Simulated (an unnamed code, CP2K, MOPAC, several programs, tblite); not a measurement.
Energy against volume for a 6-atom cell of ZrO₂ (I4_1/amd) from a materials database, at fixed shape and fractional coordinates, computed by several methods (PBE and r2SCAN, where shown, with plane waves in the unnamed code); the cell shown is that of r2SCAN. With free coordinates or axes held, a curve is too stiff, and on another method's shape its minimum isn't the method's own volume. It is tetragonal, I4_1/amd (No. 141); conventional cell a = 4.014 Å, c = 10.695 Å, 14.36 Å³ an atom. Zr is surrounded by 6 O at 2.07–2.15 Å; O is surrounded by 3 Zr at 2.07–2.15 Å. No spin polarisation and no zero-point or thermal motion. Energies count from each curve's lowest point; fits are third-order Birch-Murnaghan.

```
Zr O
1.0
    -2.00694    2.00694    5.34754
     2.00694   -2.00694    5.34754
     2.00694    2.00694   -5.34754
Zr O
2 4
Direct
  0.00000 0.00000 0.00000
  0.75000 0.25000 0.50000
  0.79863 0.79863 0.00000
  0.20137 0.20137 0.00000
  0.95137 0.45137 0.50000
  0.54863 0.04863 0.50000
```

PM7 (MOPAC), on the shape of the cell shown, as a cluster of 108 atoms at the zone centre:
```csv
V (Å³/atom),E (meV/atom)
12.636,102.23
13.498,1.45
14.359,0.00
15.221,32.74
16.082,97.00
```
The points scatter about a smooth fit, so no fit is quoted.

r2SCAN, on the shape of its own relaxed cell:

| V (Å³/atom) | E (meV/atom) |
| --- | --- |
| 13.498 | 34.97 |
| 13.929 | 8.28 |
| 14.359 | 0.00 |
| 14.790 | 7.52 |
| 15.221 | 28.57 |

V₀ = 14.36 Å³ an atom and B₀ = 195 GPa.

**Question.** GFN1-xTB (tblite), on the shape of the cell shown, as a cluster of 108 atoms at the zone centre, gives
```tsv
V (Å³/atom)	E (meV/atom)
12.636	104.74
13.498	28.85
14.359	0.00
15.221	3.75
16.082	30.96
```
What equilibrium volume and bulk modulus follow?

**Answer.** V₀ = 14.66 Å³ an atom and B₀ = 91 GPa.

**Question.** GFN2-xTB (tblite), on the shape of the cell shown, as a cluster of 108 atoms at the zone centre, gives
```tsv
V (Å³/atom)	E (meV/atom)
12.636	35.82
13.498	2.10
14.359	0.00
15.221	19.26
16.082	52.82
```
What equilibrium volume and bulk modulus follow?

**Answer.** V₀ = 13.99 Å³ an atom and B₀ = 75 GPa.

PBE/SZV (CP2K), on the shape of the cell shown:
```
V (Å³/atom)  E (meV/atom)
     12.636        225.35
     13.498         65.19
     14.359          0.00
     15.221          4.86
     16.082         59.31
```
V₀ = 14.71 Å³ an atom and B₀ = 191 GPa.

Wall-clock times, where recorded: r2SCAN single point in the unnamed code (5 runs, 6 atoms), 10 to 11 s each on 2 threads. They ran on Arm Neoverse V1. The hosts were shared, and the unnamed code was a development build.
